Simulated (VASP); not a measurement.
Runs of VASP 6.6.1 on ZnSO4. The structure is cubic, space group F-43m (No. 216). Conventional cell: a = 7.746 Å, b = 7.746 Å, c = 7.746 Å, α = 90.00°, β = 90.00°, γ = 90.00°. Zn (site symmetry -43m) is surrounded by 4 O at 1.90 Å. S (site symmetry -43m) is surrounded by 4 O at 1.45 Å. O (site symmetry 3m) has 1 S at 1.45 Å as nearest neighbours. The cell comes from a database or a generator and needn't be the stable form of this composition.

```tsv
task	level	cutoff (eV)	smearing	further INCAR settings	gap on the mesh (eV)	pressure (GPa)	largest force (eV/Å)
single point	PBEsol	500	gaussian 0.05 eV	ALGO = Fast; EDIFF = 1e-06	4.70	2.6	0.87
single point	vdW-DF-cx	500	fermi-dirac 0.05 eV	ALGO = Normal; EDIFF = 1e-07	(b)	3.2	0.87
single point	LAK	520	gaussian 0.05 eV	ALGO = Normal; EDIFF = 1e-06	5.30	2.3	(a)
single point	PBEsol	500	gaussian 0.05 eV	ALGO = Fast; EDIFF = 1.00e-06	4.70	2.6	0.87
```

Alike in all rows: potentials or basis VASP PAW PBE potentials, release 64 (Zn, S, O); no spin polarisation; cell as given; k mesh 6 × 6 × 6.

Fill in the values left out.

(a) 0.13; (b) 4.60.

Caveats: the PAW data sets were made with another functional, which shifts forces and pressure a little.

A k mesh can miss the band edges.

Runs at the PBE level aren't shown here.

Wall times with 6 atoms in the input: PBEsol single point (2 runs), 44 to 47 s each; vdW-DF-cx single point, 2.3 min; LAK single point, 4.2 min. They ran on one MPI rank of Intel Xeon Platinum 8488C (Sapphire Rapids). Launch command of the longest: `mpirun -np 1 vasp_std > vasp.out`. This isn't a like-for-like benchmark. The hosts were shared, so the times are rough.
